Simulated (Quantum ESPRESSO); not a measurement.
# MoPt under changes of volume

One of the cells (15.605 Å³/atom); the others are scaled copies at fixed shape and fractional positions:

```
Pt Mo
1.0
     2.82147    0.00000    0.00000
    -1.41074    2.44347    0.00000
     0.00000    0.00000    4.52709
Pt Mo
1 1
Direct
  0.33333 0.66667 0.50000
  0.66667 0.33333 0.00000
```

The cell comes from a database or a generator and needn't be the stable form of this composition.

```yaml
Program: Quantum ESPRESSO 7.5
Functional: PBEsol
Potentials_or_basis: GBRV 1.5 PBEsol
Cutoff: 612 eV
Density_cutoff: 4898 eV
k_mesh: 11 × 11 × 6
Occupations: fermi-dirac, width 0.05 eV
Spin: no spin polarisation
```

```tsv
volume (Å³/atom)	energy over the lowest point (meV/atom)	pressure (GPa)
14.669	5.22	5.5
14.981	0.00	-1.0
15.293	6.67	-6.8
15.605	?	?
15.917	50.60	-16.4
16.230	85.50	-20.4
16.542	127.74	-23.9
```

Q: What does the run at 15.605 Å³/atom give?

A: Energy over the lowest point 23.94 meV/atom; pressure -11.9 GPa.

Worked out: A Birch-Murnaghan fit of order 3 (a polynomial in V^(-2/3)) to the other rows has its minimum at 14.96 Å³/atom with B0 = V·E''(V) = 296 GPa and B' = 4.9 at fixed shape and positions, which overstates the stiffness. It gives 23.96 meV/atom at 15.605 Å³/atom, against the run's 23.94, and -dE/dV = -11.4 GPa, against -11.9.

Energies are extrapolated to zero smearing.

Time and hardware: 7 timed runs behind this (PBEsol single point; inputs of 2 atoms) took 6.4 to 7.5 s of wall time each (median 6.8 s), on 2 MPI ranks of AMD EPYC 9R45 (Zen 5). Launch command: `OMP_NUM_THREADS=1 mpirun -n 2 pw.x -nk 2 -in pw.in > pw.out`. The hosts were shared, so the times are rough.
